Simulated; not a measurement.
Na3YCl6 (R-3) from a database structure, relaxed with r2SCAN: it is trigonal, R-3 (No. 148); a = 7.004 Å, c = 18.751 Å in the conventional setting, 26.55 Å³ an atom. Na has 6 Cl at 2.74–2.95 Å; Na has 6 Cl at 2.80 Å; Y has 6 Cl at 2.64 Å; Cl has 1 Y at 2.64 Å and 3 Na at 2.74–2.95 Å. The primitive cell holds 10 atoms in 265.55 Å³. Calculated for a static, non-magnetic cell.

Computed values: HSE06 (4×4×4) gives a least gap of 6.78 eV and a least direct gap of 6.87 eV. PBEsol's static dielectric constant, on its own cell and averaged over directions, is 6.7.

What is the density?
The cell holds 3 Na, 1 Y, 6 Cl: M = 3×22.990 + 1×88.906 + 6×35.450 = 370.58 u in V = 265.55 Å³. ρ = 1.66054 × M/V = 1.66054 × 370.58/265.55 = 2.317 g/cm³, for the static r2SCAN lattice.

At what wavelength does absorption set in by HSE06, excitons left aside?
λ = 1239.84 eV nm/E: 183 nm for the least gap, where it needs phonons and is weak, and 180 nm for direct transitions. That lies in the ultraviolet, so by this gap the crystal is transparent to visible light.

As a gate dielectric 2.5 nm thick, what equivalent oxide thickness and capacitance would it have, with 3.9 for amorphous SiO₂?
EOT = t × 3.9/κ = 2.5 × 3.9/6.7 = 1.46 nm; C/A = ε₀κ/t = 8.854 × 6.7/2.5 = 23.7 fF/µm². This takes the ideal crystal's mean κ, without interface layers; the tensor is anisotropic (5.7, 5.7, 8.5), so an oriented film differs.

Cost: 7 timed runs behind this needed 2.1 s to 2.6 min of wall time each (median 7.6 s), on 4 threads of Intel Xeon 6975P-C (Granite Rapids). Of these: PBE band structure, 4 s; PBE relaxation, 7.6 s; r2SCAN relaxation, 23 s; HSE06 single point, 2.6 min. Each time covers all that its run computed. The hosts were shared, so the times are rough. The program was a development build.
